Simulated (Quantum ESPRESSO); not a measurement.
**NbAgO3: dielectric tensor and Born charges under several settings**

```
Ag Nb O
1.0
     4.02399    0.00000    0.00000
     0.00000    4.02399    0.00000
     0.00000    0.00000    4.02399
Ag Nb O
1 1 3
Direct
  0.50000 0.50000 0.50000
  0.00000 0.00000 0.00000
  0.00000 0.00000 0.50000
  0.00000 0.50000 0.00000
  0.50000 0.00000 0.00000
```

The cell comes from a database or a generator and needn't be the stable form of this composition.

All runs used Quantum ESPRESSO 7.5; potentials PseudoDojo 0.4.1 SR PBEsol standard; given cell; no spin polarisation; cutoff 1143 eV; occupations smeared at first, fixed for the response.

```tsv
level	k mesh (s: shifted)	ε∞ (diagonal)	Born charge of atom 1 (e)	sum of the Born charges (e)
PBEsol	4 × 4 × 4	9.32	1.65	-0.40
PBEsol	6 × 6 × 6	?	?	?
```

Problem. What stands in the row left open?

Solution. ε∞ 8.29; Born charge of atom 1 1.60 e; sum of the Born charges -0.04 e.

Caveats: the cell is more than 3 GPa from zero pressure, which shifts response properties; on a mesh that holds Γ this program's dielectric tensor can be off by some percent beyond the error of the mesh.

For the row left open. Caveat: the mesh is thin for the dielectric tensor, Born charges and intensities, which usually come out too large; the cell is more than 3 GPa from zero pressure, which shifts response properties; on a mesh that holds Γ this program's dielectric tensor can be off by some percent beyond the error of the mesh.

Cost: of two timed runs behind this (inputs of 5 atoms), the shorter took 9 min of wall time and the longer 22 min, on one thread of Intel Xeon Platinum 8259CL (Skylake/Cascade Lake). The hosts were shared, so the times are rough.
